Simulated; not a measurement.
## Bands of Ti

```xyz
1
Lattice="0.0000 2.0300 2.0300 2.0300 0.0000 2.0300 2.0300 2.0300 0.0000" Properties=species:S:1:pos:R:3 pbc="T T T"
Ti    0.0000    0.0000    0.0000
```

The cell is COD entry 1534878, as deposited and not checked against the literature; nothing was relaxed.

All numbers below come from DFT, r2SCAN, all-electron LAPW, scalar-relativistic.

The runs use a Γ-centred 15×15×15 k mesh, Fermi–Dirac smearing of 0.05 eV, basis error target 0.25 meV/atom, no spin polarisation.

Points in fractions of the reciprocal vectors of this cell: Γ (0, 0, 0), X (0.5, 0, 0.5), U (0.625, 0.25, 0.625), K (0.375, 0.375, 0.75), L (0.5, 0.5, 0.5), W (0.5, 0.25, 0.75). The path joins them by straight lines in the order Γ–X–U–K–Γ–L–W–X; legs that retrace an earlier one aren't tabulated. Energies are in eV from the Fermi level.

Metal or insulator at this level of theory?

No gap opens: metallic or semimetallic.

Tabulate bands 4 to 8, counted from the lowest band of the run, along the path.


```json
{"k (1/Å)": "0.00", "point": "Γ", "band 4": "-33.76", "band 5": "-6.58", "band 6": "1.02", "band 7": "1.02", "band 8": "1.02"}
{"k (1/Å)": "0.31", "point": "", "band 4": "-33.78", "band 5": "-6.12", "band 6": "0.67", "band 7": "1.23", "band 8": "1.23"}
{"k (1/Å)": "0.62", "point": "", "band 4": "-33.85", "band 5": "-4.88", "band 6": "-0.16", "band 7": "1.77", "band 8": "1.83"}
{"k (1/Å)": "0.93", "point": "", "band 4": "-33.93", "band 5": "-3.42", "band 6": "-1.04", "band 7": "1.26", "band 8": "2.75"}
{"k (1/Å)": "1.24", "point": "", "band 4": "-34.00", "band 5": "-2.80", "band 6": "-1.66", "band 7": "2.08", "band 8": "3.75"}
{"k (1/Å)": "1.55", "point": "X", "band 4": "-34.03", "band 5": "-2.79", "band 6": "-1.88", "band 7": "3.00", "band 8": "4.05"}
{"k (1/Å)": "1.66", "point": "", "band 4": "-34.02", "band 5": "-2.75", "band 6": "-1.85", "band 7": "2.70", "band 8": "3.99"}
{"k (1/Å)": "1.77", "point": "", "band 4": "-34.02", "band 5": "-2.62", "band 6": "-1.77", "band 7": "2.17", "band 8": "3.81"}
{"k (1/Å)": "1.88", "point": "", "band 4": "-34.01", "band 5": "-2.42", "band 6": "-1.64", "band 7": "1.63", "band 8": "3.56"}
{"k (1/Å)": "1.99", "point": "", "band 4": "-33.99", "band 5": "-2.16", "band 6": "-1.49", "band 7": "1.14", "band 8": "3.27"}
{"k (1/Å)": "2.09", "point": "U", "band 4": "-33.97", "band 5": "-1.85", "band 6": "-1.35", "band 7": "0.71", "band 8": "2.96"}
{"k (1/Å)": "2.28", "point": "", "band 4": "-33.97", "band 5": "-1.65", "band 6": "-1.21", "band 7": "0.36", "band 8": "2.70"}
{"k (1/Å)": "2.47", "point": "", "band 4": "-33.99", "band 5": "-1.47", "band 6": "-0.93", "band 7": "-0.12", "band 8": "2.46"}
{"k (1/Å)": "2.66", "point": "", "band 4": "-33.99", "band 5": "-1.47", "band 6": "-0.93", "band 7": "-0.12", "band 8": "2.46"}
{"k (1/Å)": "2.85", "point": "", "band 4": "-33.97", "band 5": "-1.65", "band 6": "-1.21", "band 7": "0.36", "band 8": "2.70"}
{"k (1/Å)": "3.04", "point": "K", "band 4": "-33.97", "band 5": "-1.85", "band 6": "-1.35", "band 7": "0.71", "band 8": "2.96"}
{"k (1/Å)": "3.37", "point": "", "band 4": "-33.90", "band 5": "-1.50", "band 6": "-0.74", "band 7": "-0.16", "band 8": "2.22"}
{"k (1/Å)": "3.70", "point": "", "band 4": "-33.83", "band 5": "-2.87", "band 6": "-0.36", "band 7": "0.41", "band 8": "1.97"}
{"k (1/Å)": "4.03", "point": "", "band 4": "-33.79", "band 5": "-4.68", "band 6": "0.03", "band 7": "1.20", "band 8": "1.70"}
{"k (1/Å)": "4.36", "point": "", "band 4": "-33.76", "band 5": "-6.06", "band 6": "0.69", "band 7": "1.20", "band 8": "1.21"}
{"k (1/Å)": "4.68", "point": "Γ", "band 4": "-33.76", "band 5": "-6.58", "band 6": "1.02", "band 7": "1.02", "band 8": "1.02"}
{"k (1/Å)": "4.95", "point": "", "band 4": "-33.77", "band 5": "-6.23", "band 6": "0.80", "band 7": "1.14", "band 8": "1.14"}
{"k (1/Å)": "5.22", "point": "", "band 4": "-33.79", "band 5": "-5.28", "band 6": "0.31", "band 7": "1.33", "band 8": "1.33"}
{"k (1/Å)": "5.49", "point": "", "band 4": "-33.82", "band 5": "-4.01", "band 6": "-0.04", "band 7": "1.24", "band 8": "1.24"}
{"k (1/Å)": "5.76", "point": "", "band 4": "-33.85", "band 5": "-3.06", "band 6": "0.18", "band 7": "1.03", "band 8": "1.03"}
{"k (1/Å)": "6.02", "point": "L", "band 4": "-33.85", "band 5": "-2.80", "band 6": "0.55", "band 7": "0.94", "band 8": "0.94"}
{"k (1/Å)": "6.24", "point": "", "band 4": "-33.86", "band 5": "-2.60", "band 6": "0.14", "band 7": "0.88", "band 8": "1.10"}
{"k (1/Å)": "6.46", "point": "", "band 4": "-33.90", "band 5": "-2.06", "band 6": "-0.53", "band 7": "0.53", "band 8": "1.55"}
{"k (1/Å)": "6.68", "point": "", "band 4": "-33.95", "band 5": "-1.34", "band 6": "-1.13", "band 7": "0.06", "band 8": "2.14"}
{"k (1/Å)": "6.90", "point": "", "band 4": "-34.01", "band 5": "-1.52", "band 6": "-0.71", "band 7": "-0.30", "band 8": "2.46"}
{"k (1/Å)": "7.12", "point": "W", "band 4": "-34.04", "band 5": "-1.66", "band 6": "-0.43", "band 7": "-0.43", "band 8": "2.47"}
{"k (1/Å)": "7.27", "point": "", "band 4": "-34.04", "band 5": "-1.80", "band 6": "-0.95", "band 7": "0.18", "band 8": "2.66"}
{"k (1/Å)": "7.43", "point": "", "band 4": "-34.04", "band 5": "-2.13", "band 6": "-1.35", "band 7": "0.89", "band 8": "3.10"}
{"k (1/Å)": "7.58", "point": "", "band 4": "-34.03", "band 5": "-2.47", "band 6": "-1.64", "band 7": "1.67", "band 8": "3.58"}
{"k (1/Å)": "7.74", "point": "", "band 4": "-34.03", "band 5": "-2.71", "band 6": "-1.82", "band 7": "2.48", "band 8": "3.92"}
{"k (1/Å)": "7.89", "point": "X", "band 4": "-34.03", "band 5": "-2.79", "band 6": "-1.88", "band 7": "3.00", "band 8": "4.05"}
```

The run behind this took 11 s on one thread of Arm Neoverse V1, with a peak memory of 0.32 GiB. Launch command: `dft run input.yaml --threads 1 --pin off --max-ram 2048MiB --backend cpu --events-out ev --progress --plain --runs-dir out`. The host was shared, and the program was a development build.
